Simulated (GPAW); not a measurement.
Runs of GPAW 26.7.0 on Cd2SeS. The cell holds a slab with vacuum, 8 atoms: a = 4.298 Å, b = 4.298 Å, c = 26.438 Å, α = 90.00°, β = 90.00°, γ = 120.00°. 

| task | level | potentials or basis | cell | series job | gap on the mesh (eV) | largest force (eV/Å) | work function (eV) |
| --- | --- | --- | --- | --- | --- | --- | --- |
| single point | LDA | the program's PAW data sets (release 1.2.1) made for this functional, pw | the (0 0 1) slab of Cd2SeS, cut from the database cell, not relaxed | - | none | 0.87 | (c) |
| single point | WC | PAW data sets generated in the run's folder for this functional, pw | the (0 0 1) slab of Cd2SeS, cut from the database cell, not relaxed | - | none | 0.75 | 6.89 |
| single point | revPBE | the program's PAW data sets (release 1.2.1) made for this functional, pw | the (0 0 1) slab of Cd2SeS, cut from the database cell, not relaxed | - | none | 0.75 | 6.79 |
| single point | r2SCAN | GPAW PAW data sets (gpaw-data 1.2.1), pw | the (0 0 1) slab of Cd2SeS, cut from the database cell, not relaxed | - | none | (b) | 7.19 |
| single point | PBEsol | PAW data sets generated in the run's folder for this functional, pw | the (0 0 1) slab of Cd2SeS, cut from the database cell, not relaxed | - | none | 0.75 | 6.90 |
| single point | BEEF-vdW | GPAW PAW data sets (gpaw-data 1.2.1), pw | the (0 0 1) slab of Cd2SeS, cut from the database cell, not relaxed | - | none | 0.68 | (a) |
| single point | vdW-DF-cx | GPAW PAW data sets (gpaw-data 1.2.1), pw | the (0 0 1) slab of Cd2SeS, cut from the database cell, not relaxed | - | none | 0.64 | 6.97 |

Alike in all rows: no spin polarisation; k mesh 7 × 7 × 1; cutoff (eV) 450; smearing fermi-dirac 0.05 eV.

Task: Estimate the missing entries.

Result: (a) 7.16; (b) 0.76; (c) 7.07.

Caveats: the PAW data sets were made with another functional, which shifts forces and pressure a little (some runs).

A k mesh can miss the band edges, and the runs leave out spin-orbit coupling on Cd, Se.

A gap of «none» marks a metal or a gap under the smearing width.

Runs at the PBE level aren't shown here.

Wall times with 8 atoms in the input: LDA single point, 3 min; WC single point, 3.4 min; PBEsol single point, 4.1 min; revPBE single point, 4.5 min; BEEF-vdW single point, 5.5 min; vdW-DF-cx single point, 14 min; r2SCAN single point, 15 min. They ran on one thread of Arm Neoverse V1. Each time covers all that its run computed. The hosts were shared, so the times are rough.
